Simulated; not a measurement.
**Calculation log, HgS (P3_221) (phonons)**

Computed with r²SCAN, PAW on the program's default frozen-core files (fitted under PBE), scalar-relativistic; not a measurement.

Cell and atoms were relaxed beforehand by PAW with this functional.

Launched as:

```sh
dft run input.yaml --threads 2 --pin off --max-ram 6144MiB --backend cpu --events-out ev --progress --plain --runs-dir out
```

Input:

```yaml
crystal:
  lattice:
    - [4.26676874062, 0.0, 0.0]
    - [-2.13338437031, 3.69513012145, 0.0]
    - [0.0, 0.0, 9.63753676115]
  atoms:
    - { symbol: Hg, position: [0.745383859616, 0.0, 0.666666666667] }
    - { symbol: Hg, position: [0.0, 0.745383859616, 0.333333333333] }
    - { symbol: Hg, position: [0.254616140384, 0.254616140384, 0.0] }
    - { symbol: S, position: [0.471980811059, 0.0, 0.166666666667] }
    - { symbol: S, position: [0.0, 0.471980811059, 0.833333333333] }
    - { symbol: S, position: [0.528019188941, 0.528019188941, 0.5] }
kpoints:
  mp_grid: { grid: [6, 6, 2] }
scf:
  occupations: { method: fixed }
hamiltonian:
  xc: r2scan
  pseudopotentials: { kind: paw }
phonons:
  supercell: [1, 1, 1]
```

Output:

```
Warning: RAYON_NUM_THREADS=2 ignored (pool sized by the plan → 2); use --threads N
Engine: dft, x86_64-unknown-linux-gnu
Pseudopotentials: kind: paw
Pseudopotential: Hg, paw, valence charge 20, recommended cutoff 500 eV (meta_gga), Hg.paw
Pseudopotential: S, paw, valence charge 6, recommended cutoff 500 eV (meta_gga), S.paw
Functional definition: r2SCAN
  parameter k0 = 0.174
  parameter k1 = 0.065
  parameter a1 = 4.9479
  exchange = r2scan_x(k0 = k0, k1 = k1, a1 = a1)
  correlation = r2scan_c
Crystal: 6 atoms, lattice volume = 151.948 Å³
Basis set: ecut = 500 eV, 3845 PW (Γ), exchange–correlation on 160×160×360 points (125 copies of the dense FFT grid, shifted against one another)
Bands: 47, of which v1, the nominal top of the filled ones, is band 39 counted from 1 (38 counted from 0)
Symmetry: 6 space group operations
k-points: 14 of 72 (time reversal used)
Non-local potential: Hg, projectors of the file, l = 0: 3, l = 1: 2, l = 2: 2, l = 3: 1
Non-local potential: S, projectors of the file, l = 0: 2, l = 1: 2, l = 2: 2
PAW form: soft (Blöchl's): semilocal exchange-correlation on the pseudo side does not see the compensation charge
PAW frozen core: Hg, regenerated for the run's functional (the file was generated under x = pbe(κ = 0.804, μ = 0.2195149727645171), c = pbe(β = 0.06672455060314922))
PAW frozen core: S, regenerated for the run's functional (the file was generated under x = pbe(κ = 0.804, μ = 0.2195149727645171), c = pbe(β = 0.06672455060314922))
PAW one-centre angular grid: Hg, 590 points (default); XC on 160 Gauss nodes
PAW one-centre angular grid: S, 302 points (default); XC on 160 Gauss nodes
Initial density: superposition of atomic densities (neutral atoms: chi_scale 0, normalization atom), corrected by the library's trained network
Initial wavefunctions: pseudopotential atomic-orbital guess
Functional: x = r2scan, c = r2scan; τ floored in thin density (d = 2e-4 eV/Å³)
SCF iter   1: F=—  HF=-44202.340322 eV  |F-HF|=—  |Δ(HF+E_count)|=         —  Δρ=7.53e-3  dr2=5.62e-2  dr2_τ=8.47e-2  ethr=1.77e-3  ⟨swp⟩=5.0  Hψ=2283  notcnv=0  defer=78
preconditioner: auto → Resta (q_TF=auto, 2.441 Å⁻¹)  ε∞=5.2  [insulator: Δε(μ)=1.913 eV  Ē_g=10.790 eV  n_scr=36 (ndim 8)  ℏωp=22.1 eV  f_vac=0.047  ε∞_Penn≈5.2]
SCF iter   2: F=—  HF=-44202.349756 eV  |F-HF|=—  |Δ(HF+E_count)|=   9.43e-3  Δρ=3.72e-3  dr2=9.14e-3  dr2_τ=2.28e-3  ethr=7.21e-5  ⟨swp⟩=3.0  Hψ=1185  notcnv=0  defer=81
SCF iter   3: F=—  HF=-44202.351012 eV  |F-HF|=—  |Δ(HF+E_count)|=   1.26e-3  Δρ=1.13e-3  dr2=1.10e-3  dr2_τ=5.59e-5  ethr=1.17e-5  ⟨swp⟩=2.9  Hψ=999  notcnv=0  defer=82
SCF iter   4: F=—  HF=-44202.351280 eV  |F-HF|=—  |Δ(HF+E_count)|=   2.68e-4  Δρ=1.46e-4  dr2=2.05e-5  dr2_τ=5.15e-6  ethr=1.42e-6  ⟨swp⟩=2.1  Hψ=757  notcnv=0  defer=81
SCF iter   5: F=—  HF=-44202.351295 eV  |F-HF|=—  |Δ(HF+E_count)|=   1.55e-5  Δρ=4.24e-5  dr2=2.62e-6  dr2_τ=2.87e-7  ethr=2.63e-8  ⟨swp⟩=2.0  Hψ=991  notcnv=0  defer=66
SCF iter   6: F=—  HF=-44202.351464 eV  |F-HF|=—  |Δ(HF+E_count)|=   1.69e-4  Δρ=7.26e-6  dr2=7.57e-8  dr2_τ=5.91e-9  ethr=3.36e-9  ⟨swp⟩=2.0  Hψ=993  notcnv=0  defer=46
[... 53 lines left out ...]
preconditioner: auto → Resta (q_TF=auto, 2.441 Å⁻¹)  ε∞=5.3  [insulator: Δε(μ)=1.946 eV  Ē_g=10.725 eV  n_scr=36 (ndim 8)  ℏωp=22.1 eV  f_vac=0.046  ε∞_Penn≈5.3]
SCF iter   2: F=—  HF=-44202.351445 eV  |F-HF|=—  |Δ(HF+E_count)|=   1.82e-4  Δρ=1.93e-5  dr2=4.20e-7  dr2_τ=2.50e-8  ethr=1.69e-9  ⟨swp⟩=2.0  Hψ=2793  notcnv=0  defer=130
SCF iter   3: F=—  HF=-44202.351445 eV  |F-HF|=—  |Δ(HF+E_count)|=   1.51e-7  Δρ=3.27e-6  dr2=1.97e-8  dr2_τ=4.23e-9  ethr=5.38e-10  ⟨swp⟩=2.1  Hψ=2886  notcnv=0  defer=130
SCF iter   4: F=—  HF=-44202.351445 eV  |F-HF|=—  |Δ(HF+E_count)|=   4.57e-9  Δρ=1.22e-6  dr2=2.51e-9  dr2_τ=1.62e-10  ethr=2.52e-11  ⟨swp⟩=2.5  Hψ=2934  notcnv=0  defer=130
SCF iter   5: F=—  HF=-44202.351445 eV  |F-HF|=—  |Δ(HF+E_count)|=   1.46e-9  Δρ=3.33e-7  dr2=2.06e-10  dr2_τ=2.54e-11  ethr=3.22e-12  ⟨swp⟩=2.0  Hψ=2820  notcnv=0  defer=130
SCF iter   6: F=—  HF=-44202.351445 eV  |F-HF|=—  |Δ(HF+E_count)|=  8.73e-11  Δρ=1.04e-7  dr2=2.99e-11  dr2_τ=3.06e-12  ethr=1.00e-12  ⟨swp⟩=1.8  Hψ=1800  notcnv=0  defer=130
SCF iter   7: F=-44202.351445 eV  HF=-44202.351445 eV  |F-HF|=2.91e-11  |Δ(HF+E_count)|=  1.46e-11  Δρ=2.38e-8  dr2=1.00e-12  dr2_τ=5.49e-14  ethr=1.00e-12  ⟨swp⟩=6.0  Hψ=7967  notcnv=0
SCF 7 converged in 7 iterations: F = -44202.351445 eV  dr2 = 1.00e-12
iter 1 solved again at ethr=2.56e-12 eV; its pass at ethr=3.10e-3 eV (dr2=2.00e-9 eV) is discarded
SCF iter   1: F=—  HF=-44202.351447 eV  |F-HF|=—  |Δ(HF+E_count)|=         —  Δρ=1.95e-6  dr2=1.26e-9  dr2_τ=6.15e-8  ethr=2.56e-12  ⟨swp⟩=3.0  Hψ=7808  notcnv=0  defer=130
preconditioner: auto → Resta (q_TF=auto, 2.441 Å⁻¹)  ε∞=5.3  [insulator: Δε(μ)=1.948 eV  Ē_g=10.724 eV  n_scr=36 (ndim 8)  ℏωp=22.1 eV  f_vac=0.046  ε∞_Penn≈5.3]
SCF iter   2: F=—  HF=-44202.351447 eV  |F-HF|=—  |Δ(HF+E_count)|=   3.91e-8  Δρ=8.23e-7  dr2=2.33e-10  dr2_τ=1.06e-10  ethr=1.62e-12  ⟨swp⟩=2.9  Hψ=3420  notcnv=0  defer=130
SCF iter   3: F=—  HF=-44202.351447 eV  |F-HF|=—  |Δ(HF+E_count)|=  1.02e-10  Δρ=3.95e-7  dr2=5.61e-11  dr2_τ=1.36e-11  ethr=1.00e-12  ⟨swp⟩=1.0  Hψ=1750  notcnv=0  defer=130
SCF iter   4: F=—  HF=-44202.351447 eV  |F-HF|=—  |Δ(HF+E_count)|=  5.82e-11  Δρ=1.66e-7  dr2=1.18e-11  dr2_τ=2.86e-12  ethr=1.00e-12  ⟨swp⟩=1.0  Hψ=1750  notcnv=0  defer=130
SCF iter   5: F=-44202.351447 eV  HF=-44202.351447 eV  |F-HF|=7.28e-12  |Δ(HF+E_count)|=  7.28e-12  Δρ=3.51e-8  dr2=8.60e-13  dr2_τ=8.30e-14  ethr=1.00e-12  ⟨swp⟩=5.1  Hψ=7713  notcnv=0
SCF 8 converged in 5 iterations: F = -44202.351447 eV  dr2 = 8.60e-13
SCF converged after 2 iterations
Free energy (F): -44202.351464 eV
Harris-Foulkes:  -44202.351464 eV  (|F-HF|=0.00e0)
Internal energy: -44202.351464 eV  (E = F + TS)
E sigma→0 (E₀):  -44202.351464 eV
Fermi energy:    7.441821 eV
--- Per-component energies (eV) ---
  E_band       = -1577.342392
  E_kinetic    = 2126.714081
  E_local      = -10185.405381  (includes V_loc(G=0)·N_el)
  E_nonlocal   = 307.956740
  E_hartree    = 4322.242286
  E_xc         = -897.154023
  E_vxc        = -1149.327937  (∫ρ·V_xc dr)
  E_paw        = -31742.121231  (= ΣΔE_a)
  E_vpaw       = -1395.235935  (= ΣTr[D̂ρ^β])
  E_aug_tail   = 0.001139  (compensation charges beyond the density's cutoff)
  E_vtau       = 73.470375  (kinetic-family band-sum trace: ∫τ·v_τ [+ j·A + Jᵃ·Aᵃ] dr)
  E_ewald      = -8133.808993
  E_core_change = -0.776083  (= ΣΔE_core)
  E_smearing   = -0.000000  (= −TS)
  E_closure    = 0.000000  (closes the sum)
  Σ components = -44202.351464   (vs F -44202.351464, Δ=0.00e0)
--- Forces (eV/Å), atoms counted from 1 ---
  atom   1  Hg     0.00063483     0.00000000     0.00000000
  atom   2  Hg    -0.00031742     0.00054978     0.00000000
  atom   3  Hg    -0.00031742    -0.00054978    -0.00000000
  atom   4  S     -0.00157836     0.00000000     0.00000000
  atom   5  S      0.00078918    -0.00136690    -0.00000000
  atom   6  S      0.00078918     0.00136690     0.00000000
  max |Σ_I F_I| component: 6.31e-17 eV/Å
--- Phonons: 6 displaced members + reference (amplitude 0.0025 Å, Σ member SCF iterations 36) ---
  symmetry images taken by strict's conditions (phonons.symmetry_images: auto; settled by no image being taken that strict refuses)
  ASR residual: 6.025e-4 → 0.000e0 eV/Å²; symmetrization residual: 1.152e-4 eV/Å²
  largest component of a force at the reference: 1.6e-3 eV/Å
  ASR residual per site (eV/Å²): 1.41e-4 1.22e-4 1.22e-4 6.03e-4 6.03e-4 6.03e-4
  Γ frequencies (cm⁻¹): 0.00 0.00 0.00 36.57 43.07 43.07 48.03 86.59 86.59 95.20 101.64 101.64 268.40 291.49 291.49 342.88 345.85 345.85
  density of states and harmonic sums: on the 17×17×7 q-mesh, interpolated from the force constants of a 1×1×1 supercell (no non-analytic term)
  largest difference from the sums on the solved wave vectors: F 3.78e-1 eV, S 4.70e-4 and C_V 9.43e-5 eV/K
```

The run converged.

### Zone-centre phonons

Harmonic phonons of a crystal by Kohn-Sham DFT at the given cell, standard atomic masses, acoustic sum rule imposed; negative wavenumbers are unstable modes; optical zone-centre levels upwards with Mulliken labels, activity, and the element with most of the kinetic energy.

- Point group: 32

```
number  phonon wavenumber (cm⁻¹)  label  infrared  raman  lead element
     1                      36.6     A2       yes     no            Hg
     2                      43.1      E       yes    yes            Hg
     3                        48     A1        no    yes            Hg
     4                      86.6      E       yes    yes            Hg
     5                      95.2     A2       yes     no             S
     6                     101.6      E       yes    yes             S
     7                     268.4     A1        no    yes             S
     8                     291.5      E       yes    yes             S
     9                     342.9     A2       yes     no             S
    10                     345.8      E       yes    yes             S
```

Known limits: frozen-core PAW files fitted under PBE, their cores solved anew for the functional of the run; no spin-orbit coupling on heavy atoms; no dispersion correction, so the spacing and stiffness between layers or molecules are poor; zone-boundary modes aren't tested; no LO-TO term at the zone centre.

It took 63 s on 2 threads of Intel(R) Xeon(R) 6975P-C (Granite Rapids), on a shared host, peak memory 1.1 GiB.
